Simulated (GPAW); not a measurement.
# Ge: relaxation of cell and atoms with PBEsol

Crystal: Ge.

```xyz
2
Lattice="0.0000 2.8289 2.8289 2.8289 0.0000 2.8289 2.8289 2.8289 0.0000" Properties=species:S:1:pos:R:3 pbc="T T T"
Ge    4.2434    4.2434    4.2434
Ge    2.8289    2.8289    2.8289
```

```
Program             : GPAW 26.7.0
Task                : relaxation of cell and atoms
Functional          : PBEsol
Potentials or basis : PAW data sets generated in the run's folder for this functional
Cutoff              : 600 eV
Basis               : pw
k mesh              : 8 × 8 × 8
Occupations         : fermi-dirac, width 0.05 eV
Spin                : no spin polarisation
Target pressure     : 5 GPa
Maxiter             : 150
Optimizer           : BFGS
Fmax                : 0.02 eV/Å
Max steps           : 60
Target pressure     : 5 GPa
Convergence         : density=1e-05 forces=0.0001
```

```
Relaxed volume                                         : 21.55 Å³/atom
Relaxed cell                                           : a = 3.935 Å, b = 3.935 Å, c = 3.935 Å, α = 60.00°, β = 60.00°, γ = 60.00°
Space group after relaxing (to 0.05 Å)                 : Fd-3m (No. 227)
Energy change on relaxing (the enthalpy is what falls) : +19.5 meV/atom
Ionic steps                                            : 4
Pressure after relaxing                                : 5.0 GPa
Band gap on the k mesh                                 : 0.30 eV, indirect (least direct gap 0.51 eV)
```

The path:
| step | energy change (eV) | largest force (eV/Å) | pressure (GPa) | volume (Å³) |
| --- | --- | --- | --- | --- |
| 1 | 0.0000 | 0.0000 | 0.95 | 45.28 |
| 2 | 0.0048 | 0.0000 | 1.84 | 44.73 |
| 3 | 0.0445 | 0.0000 | 5.35 | 42.92 |
| 4 | 0.0390 | 0.0000 | 4.98 | 43.10 |

Final structure:
```
Ge
1.0
     0.00000    2.78270    2.78270
     2.78270    0.00000    2.78270
     2.78270    2.78270    0.00000
Ge
2
Cartesian
  4.1741 4.1741 4.1741
  2.7827 2.7827 2.7827
```

Levels at points of the mesh, in eV from the valence-band top:
```csv
k point,band 2,band 3,band 4,band 5,band 6,band 7
"(0.00, 0.00, 0.00)",0.00,0.00,0.00,0.51,2.56,2.56
"(0.50, 0.50, 0.00)",-9.10,-3.27,-3.27,0.58,0.58,9.92
"(0.50, 0.50, 0.50)",-7.86,-1.49,-1.49,0.30,3.73,3.73
```

It took 31 s on 1 thread of Arm Neoverse V2, with other jobs on the host, peak memory 0.18 GiB.

Caveat: the real-space grid changes only in steps as the cell moves. A k mesh can miss the band edges.
